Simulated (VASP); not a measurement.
# TiH (P6_3mc) in VASP: further runs, part 2 of 2

VASP 6.6.1. The steps go on from the part before.

### Step 3. Single point, PBEsol (all atoms moved at random, cell strained at random)

INCAR

```
SYSTEM = TiH
PREC = Accurate
ENCUT = 520
EDIFF = 1E-6
ISMEAR = 0
SIGMA = 0.1
LREAL = .FALSE.
LASPH = .TRUE.
NELM = 100
ALGO = Fast
ISIF = 2
LWAVE = .FALSE.
LCHARG = .FALSE.
GGA = PS
NBANDS = 21
```

KPOINTS

```
Automatic mesh
0
G
  14 14 8
  0 0 0
```

POSCAR

```
TiH
1.0
    2.9259824390      0.0188193831     -0.0575516304
   -1.4466931556      2.5305712931      0.0395165882
   -0.1052658800      0.0226847971      5.2662940776
Ti H
2 2
Direct
    0.0391316622      0.0082461942     -0.0149602131
    0.0520641158      0.0266325990      0.5205327690
    0.6686129246      0.2846747650      0.7896614744
    0.2401912973      0.6804464417      0.2047659698
```

Potentials or basis: VASP PAW PBE potentials, release 64 (Ti_sv, H).

Command:

```console
$ cat potpaw_PBE.64/Ti_sv/POTCAR potpaw_PBE.64/H/POTCAR > POTCAR
$ mpirun -np 1 vasp_std > vasp.out
```

Wall time 11 min (1 thread of Intel Xeon 6975P-C (Granite Rapids), shared host); peak memory 0.61 GiB.

It converged, with:

```
Free energy            : -23.4839 eV
Pressure               : -2.6 GPa
Largest force          : 1.845 eV/Å
Band gap on the k mesh : none (metal or under the smearing width)
```

Forces on the atoms (eV/Å):
```
Ti  -1.202  0.237  1.224
Ti   0.100  0.083 -1.839
H   -0.185  0.490 -0.430
H    1.287 -0.810  1.045
```

Stress tensor (GPa, compression positive):
```
-3.37 -2.73  3.81
-2.73 -7.36 -5.46
 3.81 -5.46  2.93
```

Levels at points of the mesh, in eV from the Fermi level:
| k point | band 9 | band 10 | band 11 | band 12 | band 13 | band 14 | band 15 | band 16 | band 17 | band 18 |
| --- | --- | --- | --- | --- | --- | --- | --- | --- | --- | --- |
| (0.00, 0.00, 0.00) | -9.24 | -5.36 | -2.73 | -1.48 | 0.27 | 0.39 | 0.98 | 1.16 | 1.20 | 1.29 |
| (0.50, 0.00, 0.00) | -6.72 | -4.85 | -2.71 | -1.25 | -1.14 | 0.32 | 1.72 | 2.23 | 3.09 | 3.23 |
| (0.00, 0.50, 0.00) | -6.64 | -4.78 | -3.01 | -1.24 | -1.15 | 0.34 | 1.75 | 2.64 | 3.06 | 3.22 |
| (0.50, 0.50, 0.00) | -6.58 | -5.07 | -2.97 | -1.18 | -1.14 | 0.37 | 1.66 | 3.10 | 3.21 | 3.44 |
| (0.00, 0.00, 0.50) | -8.32 | -7.27 | -1.34 | -0.83 | 0.46 | 0.63 | 0.76 | 0.96 | 1.76 | 1.81 |
| (0.50, 0.00, 0.50) | -6.37 | -5.14 | -2.35 | -1.80 | 0.32 | 0.39 | 1.10 | 1.90 | 2.02 | 3.24 |
| (0.00, 0.50, 0.50) | -6.21 | -5.28 | -2.35 | -1.90 | 0.27 | 0.63 | 1.10 | 1.74 | 2.07 | 3.24 |
| (0.50, 0.50, 0.50) | -6.23 | -5.44 | -2.30 | -1.82 | 0.36 | 0.82 | 1.13 | 1.77 | 2.02 | 3.27 |

Caveat: the PAW data sets were made with another functional, which shifts forces and pressure a little.

### Step 4. Single point, PBEsol (all atoms moved at random, cell strained at random)

INCAR

```
SYSTEM = TiH
PREC = Accurate ; ENCUT = 520
EDIFF = 1E-6 ; ISMEAR = 0
SIGMA = 0.1 ; LREAL = .FALSE.
LASPH = .TRUE. ; NELM = 80
ALGO = Fast ; ISIF = 2
LWAVE = .FALSE. ; LCHARG = .FALSE.
GGA = PS ; NBANDS = 21
```

KPOINTS

```
regular mesh
0
G
  14 14 8
  0 0 0
```

POSCAR

```
TiH
1.0
    2.9698080055     -0.0028200299      0.0092945883
   -1.4873462202      2.5746599832     -0.0030772972
    0.0170004396      0.0033158752      5.4728783671
Ti H
2 2
Direct
   -0.0353509655      0.0185188254     -0.0095890520
   -0.0246872290     -0.0624062348      0.5283453670
    0.7121531108      0.3739583763      0.7426680896
    0.3478885589      0.6699290330      0.2385755954
```

Potentials or basis: VASP PAW PBE potentials, release 64 (Ti_sv, H).

Command:

```console
$ cat potpaw_PBE.64/Ti_sv/POTCAR potpaw_PBE.64/H/POTCAR > POTCAR
$ mpirun -np 1 vasp_std > vasp.out
```

OUTCAR:

```text
SYSTEM = TiH
   PREC = Accurate
   ENCUT = 520
   EDIFF = 1E-6
   ISMEAR = 0
   LREAL = .FALSE.
   LASPH = .TRUE.
   NELM = 80
   ISIF = 2
   GGA = PS

 ion  position               nearest neighbor table
   1  0.965  0.019  0.990-   2 2.54
   2  0.975  0.938  0.528-   3 1.87   1 2.54
   3  0.712  0.374  0.743-   2 1.87
   4  0.348  0.670  0.239-

  LATTYP: Found a triclinic cell.
 ALAT       =     2.9698238890
 B/A-ratio  =     1.0012027176
 C/A-ratio  =     1.8428384916
 COS(alpha) =     0.0020641384
 COS(beta)  =     0.0062353603
 COS(gamma) =     0.5010408368

  Lattice vectors:

 A1 = (  -2.9698080055,   0.0028200299,  -0.0092945883)
 A2 = (  -1.4873462202,   2.5746599832,  -0.0030772972)
 A3 = (  -0.0170004396,  -0.0033158752,  -5.4728783671)

Analysis of symmetry for initial positions (statically):
=====================================================================
 Subroutine PRICEL returns:
 Original cell was already a primitive cell.

 Routine SETGRP: Setting up the symmetry group for a
 triclinic supercell.

 Subroutine GETGRP returns: Found  1 space group operations
 (whereof  1 operations were pure point group operations)
[... 165 lines left out ...]
  ext. energy  EPLUGINS =         0.00000000
  ---------------------------------------------------
  free energy    TOTEN  =       -23.62076156 eV

  energy without entropy =      -23.60941408  energy(sigma->0) =      -23.61508782

 E-fermi :   7.4189     XC(G=0): -11.3341

 val. band max:        7.4183418959   @ k =   0.1429  -0.0000   0.3750
 cond. band min:       7.4189255599   @ k =   0.3571  -0.1429   0.1250
 fundamental gap:      0.0005836640
 Fermi energy:         7.4189079402

 k-point     1 :       0.0000    0.0000    0.0000
  band No.  band energies     occupation
      1     -49.2942      2.00000
      2     -49.1805      2.00000
      3     -25.9888      2.00000
      4     -25.4356      2.00000
      5     -25.4327      2.00000
      6     -25.3646      2.00000
[... 565 lines left out ...]
     20      10.3213      0.00000
     21      14.8308      0.00000

 [... further k-points ...]
[... 5 lines left out ...]
  --------------------------------------------------------------------------------------
  -------------------------------------------------------------------------------------
  Total       -3.4738659     -2.8246990     -3.0166558     -0.0939606     -0.1280710     -0.4663563
  in kB     -133.0767750   -108.2085024   -115.5619779     -3.5994396     -4.9061411    -17.8651670
  external PRESSURE =    -118.9490851 kB  Pullay stress =       0.0000000 kB

 VOLUME and BASIS-vectors are now :
 -----------------------------------------------------------------------------
  energy-cutoff  :      520.00
  volume of cell :       41.82
      direct lattice vectors                 reciprocal lattice vectors
     2.969808006 -0.002820030  0.009294588     0.336910560  0.194627278 -0.001164467
    -1.487346220  2.574659983 -0.003077297     0.000369755  0.388614121 -0.000236600
     0.017000440  0.003315875  5.472878367    -0.000571967 -0.000112025  0.182721052

 POSITION                                       TOTAL-FORCE (eV/Angst)
 -----------------------------------------------------------------------------------
      2.85412      0.04824      5.42931         0.088272      0.338182      1.269929
      1.51095      2.41299      2.89775         0.253520      0.402876     -1.835066
      1.57138      0.96327      4.07000        -0.157260     -0.712390      0.457508
      0.04080      1.72465      1.30687        -0.184532     -0.028667      0.107630
 -----------------------------------------------------------------------------------
    total drift:                               -0.000275     -0.000019     -0.000211

  FREE ENERGIE OF THE ION-ELECTRON SYSTEM (eV)
  ---------------------------------------------------
  free  energy   TOTEN  =       -23.6207615598 eV

  energy  without entropy=      -23.6094140811  energy(sigma->0) =      -23.61508782
```

OSZICAR:

```text
N       E                     dE             d eps       ncg     rms          rms(c)
DAV:   1     0.268395028606E+03    0.26840E+03   -0.12731E+04 33128   0.146E+03
DAV:   2     0.948167017721E+00   -0.26745E+03   -0.26146E+03 33756   0.430E+02
DAV:   3    -0.251497737352E+02   -0.26098E+02   -0.25486E+02 59447   0.115E+02
[... 24 lines left out ...]
RMM:  28    -0.236207564854E+02   -0.24312E-05   -0.26340E-05 47230   0.228E-02    0.186E-03
RMM:  29    -0.236207583293E+02   -0.18439E-05   -0.20317E-05 45353   0.197E-02    0.181E-03
RMM:  30    -0.236207597012E+02   -0.13719E-05   -0.15217E-05 42797   0.172E-02    0.180E-03
RMM:  31    -0.236207607575E+02   -0.10564E-05   -0.11914E-05 41423   0.154E-02    0.173E-03
RMM:  32    -0.236207615598E+02   -0.80223E-06   -0.91790E-06 42529   0.139E-02
   1 F= -.23620762E+02 E0= -.23615088E+02  d E =-.113475E-01
```

Wall time 15 min (1 thread of Intel Xeon 6975P-C (Granite Rapids), shared host); peak memory 0.64 GiB.

Results:

```yaml
Free_energy: -23.6208 eV
Pressure: -11.9 GPa
Largest_force: 1.896 eV/Å
Band_gap_on_the_k_mesh: none (metal or under the smearing width)
```

Forces in eV/Å, atoms in the order of the input:
```
Ti   0.088  0.338  1.270
Ti   0.254  0.403 -1.835
H   -0.157 -0.712  0.458
H   -0.185 -0.029  0.108
```

Stress tensor (GPa, compression positive):
```
-13.31  -0.36  -1.79
 -0.36 -10.82  -0.49
 -1.79  -0.49 -11.56
```

Caveat: the PAW data sets were made with another functional, which shifts forces and pressure a little.
